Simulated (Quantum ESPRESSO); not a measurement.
Crystal: Sn2Pt.

```xyz
3
Lattice="0.0000 3.2125 3.2125 3.2125 0.0000 3.2125 3.2125 3.2125 0.0000" Properties=species:S:1:pos:R:3 pbc="T T T"
Pt    0.0000    0.0000    0.0000
Sn    4.8187    4.8187    4.8187
Sn    1.6062    1.6062    1.6062
```

Base run:

- Program: Quantum ESPRESSO 7.5
- Functional: PBEsol
- Potentials or basis: PseudoDojo 0.4.1 SR PBEsol standard
- Cutoff: 1143 eV
- Density cutoff: 4572 eV
- k mesh: 7 × 7 × 7
- Occupations: fermi-dirac, width 0.05 eV
- Spin: no spin polarisation

Its results: band gap on the k mesh none (metal or under the smearing width); pressure 2.0 GPa.

Problem. The run is repeated on the same cell with these changes: potentials or basis from PseudoDojo 0.4.1 SR PBEsol standard to GBRV 1.5 PBEsol; cutoff from 1143 eV to 925 eV; density cutoff from 4572 eV to 7401 eV; valence electrons from 46 to 44. What comes out?

Solution. Band gap on the k mesh none (metal or under the smearing width); pressure 1.3 GPa.

Caveats: some levels on the path didn't converge.

Not every run made on this cell is shown here.

Time and hardware: of two timed runs behind this (PBEsol band structure; inputs of 3 atoms), the shorter took 2.5 min of wall time and the longer 3.1 min, on 2 MPI ranks of Arm Neoverse V1. The hosts were shared, so the times are rough.
